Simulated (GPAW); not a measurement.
The system is Fe.

```
Fe
1.0
    -1.44300    1.44300    1.44300
     1.44300   -1.44300    1.44300
     1.44300    1.44300   -1.44300
Fe
1
Cartesian
  0.0000 0.0000 0.0000
```

Base run:

```yaml
Program: GPAW 26.7.0
Functional: PBEsol
Potentials_or_basis: PAW data sets generated in the run's folder for this functional
Cutoff: 600 eV
Basis: pw
k_mesh: 13 × 13 × 13
Occupations: fermi-dirac, width 0.05 eV
Spin: collinear spin, ferromagnetic start
Starting_moments: "[3.0] μB"
Hubbard_terms: Fe d U = 8 eV
```

Its results: pressure 33.0 GPa; net moment 3.39 μB per cell; site moments Fe +3.59 μB.

The run is repeated on the same cell with these changes: hubbard terms from Fe d U = 8 eV to Fe d U = 2 eV. What comes out?

Pressure -2.7 GPa; net moment 2.69 μB per cell; site moments Fe +2.81 μB.

Caveats: the U is typed as a test and isn't derived for this compound; the pressure on the cell as given is tens of GPa (some runs).

Not every run made on this cell is shown here.

Of two timed runs behind this (PBEsol+U band structure), the shorter needed 29 s of wall time and the longer 31 s, on one thread of Arm Neoverse V1. The hosts were shared with other jobs, which can slow a run.
